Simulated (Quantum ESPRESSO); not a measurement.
**CaH2O2 (Portlandite): single point with PBE**

The system is CaH2O2 (Portlandite).

```
CELL_PARAMETERS angstrom
3.58900 0.00000 0.00000
-1.79450 3.10817 0.00000
0.00000 0.00000 4.91100
ATOMIC_POSITIONS crystal
Ca 0.99240 0.98118 0.98743
O 0.66181 0.31812 0.23757
O 0.33240 0.65533 0.76991
H 0.65755 0.32663 0.42229
H 0.32576 0.66268 0.56793
```

The cell isn't the ideal one: atoms moved at random, drawn with an rms of 0.05 Å.

```yaml
Program: Quantum ESPRESSO 7.5
Task: single point
Functional: PBE
Potentials_or_basis: SSSP 1.3 efficiency PBE
Cutoff: 816 eV
Density_cutoff: 6531 eV
k_mesh: 9 × 9 × 6
Occupations: fermi-dirac, width 0.05 eV
Spin: no spin polarisation
Mixing_beta: 0.5
Most_SCF_iterations: 120
SCF_threshold: 1e-09 Ry
```

- Pressure: 3.6 GPa
- Largest force: 3.949 eV/Å
- Band gap on the k mesh: 4.24 eV, direct

Forces in eV/Å, atoms in the order of the input:
```
Ca   0.024  0.115  0.542
O    0.123 -0.122 -3.945
O   -0.083 -0.050 -1.177
H   -0.116  0.098  3.725
H    0.051 -0.041  0.856
```

Stress tensor (GPa, compression positive):
```
 1.55  0.07 -0.34
 0.07  1.20  0.58
-0.34  0.58  7.96
```

Levels at points of the mesh, in eV from the valence-band top:
```tsv
k point	band 10	band 11	band 12	band 13	band 14	band 15
(0.00, 0.00, 0.00)	-1.16	0.00	0.00	4.24	7.54	7.93
(0.00, 0.00, -0.50)	-1.02	-0.18	-0.17	5.71	7.24	7.78
```

Run time: 3.8 min on 1 thread of Arm Neoverse V1, with other jobs on the host, peak memory 0.46 GiB.

Caveat: an odd mesh through Γ misses points on the zone boundary, where band edges often lie.
